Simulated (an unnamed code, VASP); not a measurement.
## Two plane-wave programs on MgSi

The input INCAR:

```
SYSTEM = MgSi
  ALGO = Normal
  EDIFF = 1E-7
  ENCUT = 520
  GGA = PE
  ISIF = 2
  ISMEAR = -1
  LASPH = .TRUE.
  LCHARG = .FALSE.
  LREAL = .FALSE.
  LWAVE = .FALSE.
  NBANDS = 10
  NELM = 100
  PREC = Accurate
  SIGMA = 0.05
```

Contents of KPOINTS:

```
k-points
0
G
  9 9 7
  0 0 0
```

Contents of POSCAR:

```
MgSi
1.0
    2.8690865599      0.0000000000      0.0000000000
    0.0000000000      2.8690865599      0.0000000000
    0.0000000000      0.0000000000      4.0479684854
Si Mg
1 1
Direct
    0.5000000000      0.5000000000      0.5000000000
    0.0000000000      0.0000000000      0.0000000000
```

input.yaml

```yaml
crystal:
  lattice:
    - [2.8690865599, 0.0, 0.0]
    - [0.0, 2.8690865599, 0.0]
    - [0.0, 0.0, 4.0479684854]
  atoms:
    - { symbol: Si, position: [0.5, 0.5, 0.5] }
    - { symbol: Mg, position: [0.0, 0.0, 0.0] }
hamiltonian:
  xc: pbe
  pseudopotentials: { kind: paw }
kpoints:
  mp_grid: { grid: [9, 9, 7] }
scf:
  occupations: { method: fermi_dirac, width: 0.05 }
output:
  forces: true
  stress: true
  eigenvalues: true
  write_density: true
  write_potential: true
  elf: true
  volumetric_format: npy
```

Change from the starting cell: volume scaled by 0.96.

Alike in both runs: task single point; functional PBE; k mesh 9 × 9 × 7; occupations fermi-dirac, width 0.05 eV; no spin polarisation.

```csv
,VASP,unnamed code
version,VASP 6.6.1,unnamed code
potentials or method,"VASP PAW PBE potentials, release 64 (Si, Mg)",unnamed-code PAW
plane-wave cutoff (eV),520,420
valence electrons in the cell,6,14
```

|  | VASP | unnamed code | unnamed code less VASP |
| --- | --- | --- | --- |
| gap on the k mesh at the Fermi level (eV) | none | none | - |
| pressure (GPa) | 2.7 | 2.8 | +0.16 |
| largest component of the traceless stress (GPa) | 4.33 | 4.28 | -0.045 |

A gap of «none» marks a metal or a gap that the smearing closes. The functional is the same, so the differences come from potentials, cutoffs and numerics. The two sets of potentials don't hold the same shells in valence.

Cost of the runs:

- unnamed code: 0.55 s of wall time on 2 threads of an Intel Xeon 6975P-C (Granite Rapids), started by `dft run input.yaml --threads 2 --pin off --max-ram 5120MiB --backend cpu --events-out ev --progress --plain --runs-dir out`.

Each time is that of a single run on a host shared with other jobs, which can slow it. A time includes anything else that the run computed. The unnamed code was a development build.
